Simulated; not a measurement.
Geometry optimisation: input, command and trajectory.

```yaml
crystal:
  lattice:
    - [-1.8610843452, 1.8610843452, 4.1723241315]
    - [1.8610843452, -1.8610843452, 4.1723241315]
    - [1.8610843452, 1.8610843452, -4.1723241315]
  atoms:
    - { symbol: Ir, position: [0.0, 0.0, 0.0] }
    - { symbol: Al, position: [0.5, 0.5, 0.0] }
    - { symbol: Al, position: [0.75, 0.25, 0.5] }
    - { symbol: Al, position: [0.25, 0.75, 0.5] }
basis:
  ecutwfc: 420
kpoints:
  mp_grid: { grid: [16, 16, 16] }
hamiltonian:
  xc: pbesol
scf:
  occupations: { method: gaussian, width: 0.1 }
output:
  forces: true
  stress: true
  eigenvalues: true
relax:
  adjacent_minimum: "off"
  f_tol: 0.01
  max_steps: 60
  cell: { stress_tol: 0.1 }
```

```bash
dft run input.yaml --threads 1 --pin off --max-ram 2560MiB --backend cpu --events-out ev --progress --plain --runs-dir out
```

Level of theory: DFT PBEsol, scalar-relativistic, plane waves, PAW.

Of 6 frames 6 are shown, positions in Å and forces in eV/Å; the SCF threshold varies from step to step. Steps run on the plane waves of an earlier cell, with a Pulay correction in the pressure. The basis is chosen afresh for the last frame, the zero of the energies, and at times for earlier ones too; energy and pressure step there, also at an unchanged geometry.

```xyz
4
Lattice="-1.8611 1.8611 4.1723 1.8611 -1.8611 4.1723 1.8611 1.8611 -4.1723" Properties=species:S:1:pos:R:3:forces:R:3 pbc="T T T" step=1 free_energy_over_end_meV_per_atom=86.82 pressure_GPa=-1.17
Ir    0.0000    0.0000    0.0000    0.0000    0.0000    0.0000
Al    0.0000    0.0000    4.1723    0.0000    0.0000    0.0000
Al    0.0000    1.8611    2.0862    0.0000    0.0000    0.0000
Al    1.8611    0.0000    2.0862    0.0000    0.0000    0.0000
4
Lattice="-1.8938 1.8938 3.9654 1.8938 -1.8938 3.9654 1.8938 1.8938 -3.9654" Properties=species:S:1:pos:R:3:forces:R:3 pbc="T T T" step=2 free_energy_over_end_meV_per_atom=19.20 pressure_GPa=0.23
Ir    0.0000    0.0000    0.0000    0.0000    0.0000    0.0000
Al    0.0000    0.0000    3.9654    0.0000    0.0000    0.0000
Al    0.0000    1.8938    1.9827    0.0000    0.0000    0.0000
Al    1.8938    0.0000    1.9827    0.0000    0.0000    0.0000
4
Lattice="-1.9286 1.9286 3.7947 1.9286 -1.9286 3.7947 1.9286 1.9286 -3.7947" Properties=species:S:1:pos:R:3:forces:R:3 pbc="T T T" step=3 free_energy_over_end_meV_per_atom=0.45 pressure_GPa=1.05
Ir    0.0000    0.0000    0.0000    0.0000    0.0000    0.0000
Al    0.0000    0.0000    3.7947    0.0000    0.0000    0.0000
Al    0.0000    1.9286    1.8973    0.0000    0.0000    0.0000
Al    1.9286    0.0000    1.8973    0.0000    0.0000    0.0000
4
Lattice="-1.9347 1.9347 3.8029 1.9347 -1.9347 3.8029 1.9347 1.9347 -3.8029" Properties=species:S:1:pos:R:3:forces:R:3 pbc="T T T" step=4 free_energy_over_end_meV_per_atom=0.25 pressure_GPa=-0.38
Ir    0.0000    0.0000    0.0000    0.0000    0.0000    0.0000
Al    0.0000    0.0000    3.8029    0.0000    0.0000    0.0000
Al    0.0000    1.9347    1.9014    0.0000    0.0000    0.0000
Al    1.9347    0.0000    1.9014    0.0000    0.0000    0.0000
4
Lattice="-1.9335 1.9335 3.7992 1.9335 -1.9335 3.7992 1.9335 1.9335 -3.7992" Properties=species:S:1:pos:R:3:forces:R:3 pbc="T T T" step=5 free_energy_over_end_meV_per_atom=0.19 pressure_GPa=-0.01
Ir    0.0000    0.0000    0.0000    0.0000    0.0000    0.0000
Al    0.0000    0.0000    3.7992    0.0000    0.0000    0.0000
Al    0.0000    1.9335    1.8996    0.0000    0.0000    0.0000
Al    1.9335    0.0000    1.8996    0.0000    0.0000    0.0000
4
Lattice="-1.9335 1.9335 3.7992 1.9335 -1.9335 3.7992 1.9335 1.9335 -3.7992" Properties=species:S:1:pos:R:3:forces:R:3 pbc="T T T" step=6 free_energy_over_end_meV_per_atom=0.00 pressure_GPa=0.02
Ir    0.0000    0.0000    0.0000    0.0000    0.0000    0.0000
Al    0.0000    0.0000    3.7992    0.0000    0.0000    0.0000
Al    0.0000    1.9335    1.8996    0.0000    0.0000    0.0000
Al    1.9335    0.0000    1.8996    0.0000    0.0000    0.0000
```

It took 3.6 min on 1 thread of Intel(R) Xeon(R) Processor @ 2.50GHz (Skylake/Cascade Lake), on a shared host, peak memory 0.63 GiB.

Spin–orbit coupling is left out, which can shift energies with elements as heavy as these.